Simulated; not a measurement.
# CuCl2 (P4/mmm): reference runs

Aim: a first look at CuCl2 with PBE, on the cell as given and on a disturbed one.

Everything below comes from runs of the program. Logs are shortened: lines on timing, memory, paths and dates and some standing lists are left out, and cuts for length are marked.

## (1) Starting point

Symmetry: P4/mmm, No. 123, tetragonal system. Conventional cell: a = 4.521 Å, b = 4.521 Å, c = 4.318 Å, α = 90.00°, β = 90.00°, γ = 90.00°. Around Cu (site symmetry 4/mmm) lie 4 Cl at 2.26 Å. Cl (site symmetry mmm) is surrounded by 2 Cu at 2.26 Å.

Measurements of this composition are mostly on another form, of space group No. 12.

## (2) Single point, PBE

input.yaml reads:

```yaml
crystal:
  lattice:
    - [4.520648, 0.0, 0.0]
    - [0.0, 4.520648, 0.0]
    - [0.0, 0.0, 4.317712]
  atoms:
    - { symbol: Cu, position: [0.0, 0.0, 0.0] }
    - { symbol: Cl, position: [0.0, 0.5, 0.0] }
    - { symbol: Cl, position: [0.5, 0.0, 0.0] }
hamiltonian:
  xc: pbe
  pseudopotentials: { kind: paw }
kpoints:
  mp_grid: { grid: [6, 6, 6] }
scf:
  occupations: { method: fermi_dirac, width: 0.05 }
output:
  forces: true
  stress: true
  eigenvalues: true
```

Potentials or basis: built-in PAW.

The run is started by

```bash
$ dft run input.yaml --threads 2 --pin off --max-ram 5120MiB --backend cpu --events-out ev --progress --plain --runs-dir out
```

Output:

```text
Warning: RAYON_NUM_THREADS=2 ignored (pool sized by the plan → 2); use --threads N
Engine: dft, aarch64-unknown-linux-gnu
Pseudopotentials: kind: paw
Pseudopotential: Cu, paw, valence charge 19, recommended cutoff 420 eV (normal), Cu.paw
Pseudopotential: Cl, paw, valence charge 7, recommended cutoff 420 eV (normal), Cl.paw
Functional definition: PBE
  parameter kappa = 0.804
  parameter beta = 0.06672455060314922
  exchange = pbe_x(kappa = kappa, mu = beta*pi^2/3)
  correlation = pbe_c(beta = beta)
Crystal: 3 atoms, lattice volume = 88.238 Å³
Basis set: ecut = 420 eV, 1727 PW (Γ), exchange–correlation on 64×64×60 points (8 copies of the dense FFT grid, shifted against one another)
Bands: 21, of which v1, the nominal top of the filled ones, is band 17 counted from 1 (16 counted from 0)
Symmetry: 16 space group operations
Space group: P4/mmm (ITA 123), of the structure as read, at distance tolerance 4.5e-5 Å
k-points: 40 of 216
Non-local potential: Cu, projectors of the file, l = 0: 3, l = 1: 2, l = 2: 3, l = 3: 1
Non-local potential: Cl, projectors of the file, l = 0: 2, l = 1: 2, l = 2: 2
PAW form: soft (Blöchl's): semilocal exchange-correlation on the pseudo side does not see the compensation charge
PAW one-centre angular grid: Cu, 590 points (default); XC on 64 Gauss nodes
PAW one-centre angular grid: Cl, 110 points (default); XC on 64 Gauss nodes
Initial density: superposition of atomic densities (neutral atoms: chi_scale 0, normalization atom), corrected by the library's trained network
Initial wavefunctions: pseudopotential atomic-orbital guess
Functional: x = pbe(κ = 0.804, μ = 0.2195149727645171), c = pbe(β = 0.06672455060314922)
SCF iter   1: F=—  HF=-8785.076418 eV  |F-HF|=—  |Δ(HF+E_count)|=         —  Δρ=7.23e-3  dr2=3.49e-2  ethr=1.77e-3  ⟨swp⟩=6.0  Hψ=4289  notcnv=0
preconditioner: auto → LDOS  [metal: Δε(μ)=0.015 eV  Ē_g=10.746 eV  σ=0.050 eV  W_gap=0.07  n_scr=18 (ndim 8)  ℏωp=19.8 eV  f_vac=0.318  D(μ)=4.10/eV (n_scr^D=30)  β→1.0]
SCF iter   2: F=—  HF=-8785.071167 eV  |F-HF|=—  |Δ(HF+E_count)|=   5.25e-3  Δρ=2.18e-3  dr2=3.92e-3  ethr=1.06e-4  ⟨swp⟩=2.1  Hψ=1358  notcnv=0  defer=4
SCF iter   3: F=—  HF=-8785.073767 eV  |F-HF|=—  |Δ(HF+E_count)|=   2.60e-3  Δρ=3.96e-3  dr2=1.02e-2  ethr=1.19e-5  ⟨swp⟩=2.0  Hψ=1505  notcnv=0  defer=4  recentre
SCF iter   4: F=—  HF=-8785.072483 eV  |F-HF|=—  |Δ(HF+E_count)|=   1.28e-3  Δρ=8.83e-4  dr2=6.26e-4  ethr=1.19e-5  ⟨swp⟩=2.0  Hψ=1129  notcnv=0  defer=4
SCF iter   5: F=—  HF=-8785.073081 eV  |F-HF|=—  |Δ(HF+E_count)|=   5.98e-4  Δρ=2.96e-4  dr2=5.84e-5  ethr=1.90e-6  ⟨swp⟩=2.1  Hψ=1269  notcnv=0  defer=4
SCF iter   6: F=—  HF=-8785.073053 eV  |F-HF|=—  |Δ(HF+E_count)|=   2.82e-5  Δρ=2.27e-5  dr2=3.03e-7  ethr=1.77e-7  ⟨swp⟩=2.1  Hψ=1139  notcnv=0  defer=4
SCF iter   7: F=-8785.073053 eV  HF=-8785.073053 eV  |F-HF|=2.48e-9  |Δ(HF+E_count)|=   4.38e-7  Δρ=2.36e-6  dr2=6.91e-9  ethr=3.03e-10  ⟨swp⟩=6.3  Hψ=3850  notcnv=0
SCF 1 converged in 7 iterations: F = -8785.073053 eV  dr2 = 6.91e-9
SCF converged after 7 iterations
Free energy (F): -8785.073053 eV
Harris-Foulkes:  -8785.073053 eV  (|F-HF|=2.48e-9)
Internal energy: -8785.045052 eV  (E = F + TS)
E sigma→0 (E₀):  -8785.059052 eV
Entropy (-TS):   -0.028002 eV (-9.334 meV/atom)
Fermi energy:    1.079827 eV
--- Per-component energies (eV) ---
  E_band       = -702.501528
  E_kinetic    = 618.682849
  E_local      = -7525.002304  (includes V_loc(G=0)·N_el)
  E_nonlocal   = 452.873574
  E_hartree    = 3279.576971
  E_xc         = -300.496497
  E_vxc        = -355.120810  (∫ρ·V_xc dr)
  E_paw        = -2985.648891  (= ΣΔE_a)
  E_vpaw       = -453.091943  (= ΣTr[D̂ρ^β])
  E_aug_tail   = 0.000443  (compensation charges beyond the density's cutoff)
  E_ewald      = -2325.031195
  E_smearing   = -0.028002  (= −TS)
  E_closure    = -0.000000  (closes the sum)
  Σ components = -8785.073053   (vs F -8785.073053, Δ=0.00e0)
--- Forces (eV/Å), atoms counted from 1 ---
  atom   1  Cu    -0.00000000     0.00000000     0.00000000
  atom   2  Cl     0.00000000     0.00000000     0.00000000
  atom   3  Cl    -0.00000000     0.00000000     0.00000000
  max |Σ_I F_I| component: 4.93e-31 eV/Å
--- Stress (GPa, compression-positive) ---
        0.326644       0.000000       0.000000
        0.000000       0.326644       0.000000
        0.000000       0.000000       0.287417
  P = ⅓ Tr σ = 0.3136 GPa (3.136 kbar)
--- Band table (eV; the first three rows and the last of 40) ---
  k-point 0: bands = ["-110.6521", "-68.2254", "-68.2254", "-67.6625", "-13.5965", "-12.4688", "-2.7971", "-2.7971", "-1.0506", "-0.9462", "-0.7219", "-0.5976", "-0.5976", "-0.4644", "0.2127", "0.3494", "0.3494", "3.7691", "7.3925", "10.4848", "11.3282"]
  k-point 1: bands = ["-110.6521", "-68.2254", "-68.2254", "-67.6625", "-13.5866", "-12.4628", "-2.7832", "-2.7832", "-1.1496", "-1.0498", "-0.7213", "-0.6046", "-0.6046", "-0.4152", "0.1291", "0.3567", "0.3567", "3.9503", "7.6690", "10.1333", "11.3785"]
  k-point 2: bands = ["-110.6521", "-68.2254", "-68.2254", "-67.6625", "-13.5665", "-12.4507", "-2.7549", "-2.7549", "-1.4812", "-1.0483", "-0.7196", "-0.6188", "-0.6188", "-0.3605", "-0.0319", "0.3715", "0.3715", "4.3306", "7.9921", "9.7807", "10.8316"]
  k-point 39: bands = ["-110.6521", "-68.2254", "-68.2254", "-67.6625", "-12.8392", "-12.8392", "-4.9102", "-3.2817", "-2.7632", "-1.6208", "-1.6208", "-0.1033", "0.1456", "0.5510", "0.5510", "1.2581", "2.8884", "5.3272", "8.7260", "9.7880", "9.7880"]
```

It took 1.9 s on 2 threads of Arm Neoverse V2, shared host; peak memory 0.43 GiB.

What came out:

* Free energy: -8785.0731 eV
* Pressure: 0.3 GPa
* Band gap on the k mesh: none (metal or under the smearing width)

Caveat: this functional lacks dispersion, which binds the layers, so the pressure and a relaxed spacing across them are unreliable; an odd number of electrons without spin polarisation forces a metal; a magnetic or distorted state may lie lower; the run has no spin polarisation; semilocal functionals often make such compounds metallic where correlation or magnetic order opens a gap, which also shifts bond lengths.

## (3) Single point, PBE (atoms moved at random, drawn with an rms of 0.05 Å)

input.yaml: that of step 2 with these lines changed.

```diff
@@ -6,5 +6,5 @@
   atoms:
-    - { symbol: Cu, position: [0.0, 0.0, 0.0] }
-    - { symbol: Cl, position: [0.0, 0.5, 0.0] }
-    - { symbol: Cl, position: [0.5, 0.0, 0.0] }
+    - { symbol: Cu, position: [-0.00883, 0.000234, 0.010582] }
+    - { symbol: Cl, position: [0.008682, 0.500054, 2.3e-05] }
+    - { symbol: Cl, position: [0.507408, 0.00761, 0.000816] }
 hamiltonian:
```

Potentials or basis: built-in PAW.

The run is started by

```bash
$ dft run input.yaml --threads 2 --pin off --max-ram 5120MiB --backend cpu --events-out ev --progress --plain --runs-dir out
```

Output:

```text
Warning: RAYON_NUM_THREADS=2 ignored (pool sized by the plan → 2); use --threads N
[... 9 set-up lines as earlier in the session ...]
Crystal: 3 atoms, lattice volume = 88.238 Å³
Basis set: ecut = 420 eV, 1727 PW (Γ), exchange–correlation on 64×64×60 points (8 copies of the dense FFT grid, shifted against one another)
Bands: 21, of which v1, the nominal top of the filled ones, is band 17 counted from 1 (16 counted from 0)
Symmetry: 1 space group operations
Space group: P1 (ITA 1), of the structure as read, at distance tolerance 4.5e-5 Å
k-points: 112 of 216 (time reversal used)
[... 7 set-up lines as earlier in the session ...]
[... 12 lines left out ...]
Free energy (F): -8785.055831 eV
Harris-Foulkes:  -8785.055831 eV  (|F-HF|=4.62e-8)
Internal energy: -8785.028541 eV  (E = F + TS)
E sigma→0 (E₀):  -8785.042186 eV
Entropy (-TS):   -0.027290 eV (-9.097 meV/atom)
Fermi energy:    1.093695 eV
--- Per-component energies (eV) ---
  E_band       = -702.654375
  E_kinetic    = 618.758544
  E_local      = -7526.192748  (includes V_loc(G=0)·N_el)
  E_nonlocal   = 452.783653
  E_hartree    = 3280.027240
  E_xc         = -300.541114
  E_vxc        = -355.179052  (∫ρ·V_xc dr)
  E_paw        = -2985.546175  (= ΣΔE_a)
  E_vpaw       = -452.901701  (= ΣTr[D̂ρ^β])
  E_aug_tail   = 0.000452  (compensation charges beyond the density's cutoff)
  E_ewald      = -2324.318394
  E_smearing   = -0.027290  (= −TS)
  E_closure    = -0.000000  (closes the sum)
  Σ components = -8785.055831   (vs F -8785.055831, Δ=0.00e0)
--- Forces (eV/Å), atoms counted from 1 ---
  atom   1  Cu     0.49770886    -0.04735242     0.03558368
  atom   2  Cl     0.08485397     0.06419666    -0.01834778
  atom   3  Cl    -0.58262358    -0.01685532    -0.01723507
  max |Σ_I F_I| component: 6.08e-5 eV/Å
--- Stress (GPa, compression-positive) ---
        0.886430      -0.027124       0.038350
       -0.027124       0.233335      -0.003975
        0.038350      -0.003975       0.289436
  P = ⅓ Tr σ = 0.4697 GPa (4.697 kbar)
--- Band table (eV; the first three rows and the last of 112) ---
  k-point 0: bands = ["-110.6605", "-68.2396", "-68.2286", "-67.6700", "-13.5986", "-12.4712", "-2.8112", "-2.7948", "-1.0902", "-0.9791", "-0.7759", "-0.6115", "-0.5973", "-0.4568", "0.2437", "0.3902", "0.4017", "3.7744", "7.3889", "10.4748", "11.3098"]
  k-point 1: bands = ["-110.6605", "-68.2396", "-68.2286", "-67.6700", "-13.5886", "-12.4652", "-2.7975", "-2.7809", "-1.1706", "-1.0892", "-0.7756", "-0.6284", "-0.6043", "-0.4115", "0.1631", "0.3974", "0.4086", "3.9559", "7.6651", "10.1270", "11.3582"]
  k-point 2: bands = ["-110.6605", "-68.2396", "-68.2286", "-67.6700", "-13.5686", "-12.4531", "-2.7696", "-2.7527", "-1.4944", "-1.0872", "-0.7752", "-0.6520", "-0.6183", "-0.3603", "0.0095", "0.4118", "0.4226", "4.3366", "7.9882", "9.7759", "10.8220"]
  k-point 111: bands = ["-110.6605", "-68.2396", "-68.2287", "-67.6700", "-12.8496", "-12.8365", "-4.9026", "-3.2788", "-2.7672", "-1.6372", "-1.6158", "-0.1105", "0.1336", "0.5411", "0.5493", "1.2575", "2.8669", "5.3298", "8.7254", "9.7827", "9.8154"]
```

Run time: 8.4 s. Hardware: 2 threads of Arm Neoverse V2, shared host; peak memory 0.55 GiB.

Results:

| Item | Value |
| --- | --- |
| Free energy | -8785.0558 eV |
| Pressure | 0.5 GPa |
| Largest force | 0.583 eV/Å |
| Band gap on the k mesh | none (metal or under the smearing width) |

Forces in eV/Å, atoms in the order of the input:
```
Cu   0.498 -0.047  0.036
Cl   0.085  0.064 -0.018
Cl  -0.583 -0.017 -0.017
```

Caveat: an odd number of electrons without spin polarisation forces a metal; a magnetic or distorted state may lie lower; the run has no spin polarisation; semilocal functionals often make such compounds metallic where correlation or magnetic order opens a gap, which also shifts bond lengths.
